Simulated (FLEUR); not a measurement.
# MnI2 under changes of volume

One of the cells (34.071 Å³/atom); the others are scaled copies at fixed shape and fractional positions:

```
I Mn
1.0
     4.16000    0.00000    0.00000
    -2.08000    3.60267    0.00000
     0.00000    0.00000    6.82000
I Mn
2 1
Direct
  0.66667 0.33333 0.75000
  0.33333 0.66667 0.25000
  0.00000 0.00000 0.00000
```

```yaml
Program: FLEUR MaX-R8.1 (later development tree)
Functional: PBEsol
Potentials_or_basis: all-electron
Basis: FLAPW
Kmax: 4.1 1/bohr
k_mesh: 7 × 7 × 4
Occupations: fermi-dirac, width 0.05 eV
Spin: collinear spin, ferromagnetic start
Starting_moments: "[0.0, 0.0, 4.001] μB"
```

```csv
volume (Å³/atom),energy over the lowest point (meV/atom),gap on the mesh (eV)
32.026,0.00,0.89
32.708,4.21,0.97
33.389,11.21,1.05
34.071,?,?
34.752,32.29,1.18
35.433,45.85,1.24
36.115,61.09,1.29
```

Task: What does the run at 34.071 Å³/atom give?

Result: Energy over the lowest point 20.67 meV/atom; gap on the mesh 1.12 eV.

Worked out: A Birch-Murnaghan fit of order 3 (a polynomial in V^(-2/3)) to the other rows has its minimum at 31.47 Å³/atom, just outside them, with B0 = V·E''(V) = 38 GPa and B' = 4.7 at fixed shape and positions, which overstates the stiffness. It gives 20.67 meV/atom at 34.071 Å³/atom, against the run's 20.67. A parabola through the other rows of the gap, of slope 3.32 eV per unit of ln V there, gives 1.12 eV, against the run's 1.12.

Energies are extrapolated to zero smearing.

Caveats: spin-orbit coupling is left out, which moves the levels of the heavy elements; an odd mesh through Γ misses points on the zone boundary, where band edges often lie; this functional lacks dispersion, which binds the layers, so the pressure and a relaxed spacing across them are unreliable.

Cost: 7 timed runs behind this (PBEsol equation of state; inputs of 3 atoms) took 64 to 78 s of wall time each (median 71 s), on 4 MPI ranks of Intel Xeon 6975P-C (Granite Rapids). Launch command: `inpgen -f crystal.txt -profile fastHighL; mpirun -n 4 fleur_MPI -pe_per_kpt 1`. The hosts were shared with other jobs, which can slow a run.
